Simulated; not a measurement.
Runs of the program on CaHCl. The structure is tetragonal, space group P4/nmm (No. 129). Conventional cell: a = 3.851 Å, b = 3.851 Å, c = 6.861 Å, α = 90.00°, β = 90.00°, γ = 90.00°. Ca (site symmetry 4mm) has 4 H at 2.17 Å as nearest neighbours. Around Cl (site symmetry 4mm) lie 4 H at 2.84 Å and 5 Ca at 2.93 to 3.09 Å. H (site symmetry -4m2) is surrounded by 4 Ca at 2.17 Å.

```csv
task,level,cell,cutoff (eV),points for each segment of the path,gap on the mesh (eV),pressure (GPa),relaxed volume (Å³/atom),largest force (eV/Å)
relaxation of cell and atoms,LDA,relaxed,420,-,(a),0.0,(b),0.01
relaxation of cell and atoms,r2SCAN,relaxed,500,-,4.25,0.0,16.68,-
band structure,r2SCAN,as given,500,14,4.87,(c),-,1.21
relaxation of cell and atoms,PBEsol,relaxed,420,-,3.61,0.0,16.04,-
```

Alike in all rows: potentials or basis built-in PAW; no spin polarisation; k mesh 7 × 7 × 4; smearing fermi-dirac 0.05 eV.

Q: Estimate the missing entries.

A: (a) 3.42; (b) 15.26; (c) 3.2.

Caveats: the PAW data sets come from PBE, with cores solved anew for the run's functional, which leaves a small shift of forces and pressure; odd divisions of the mesh miss points on the zone boundary, where band edges often lie, so the gap on the mesh can be too wide (some runs); the plane-wave basis is chosen anew once the cell has moved, so the energies of steps on either side of that aren't comparable (some runs); forces of over 1 eV/Å show positions far from the minimum, so gaps and moduli don't describe the material at rest (some runs).

A k mesh can miss the band edges.

Runs at the PBE level aren't shown here.

Wall times with 6 atoms in the input: LDA cell relaxation, 24 s; PBEsol cell relaxation, 24 s; r2SCAN band structure, 28 s; r2SCAN cell relaxation, 55 s. They ran on one thread of Intel Xeon at 2.3 GHz. Launch command: `dft run input.yaml --threads 1 --pin off --max-ram 3584MiB --backend cpu --events-out ev --progress --plain --runs-dir out`. This isn't a like-for-like benchmark. The hosts were shared with other jobs. The program was a development build.
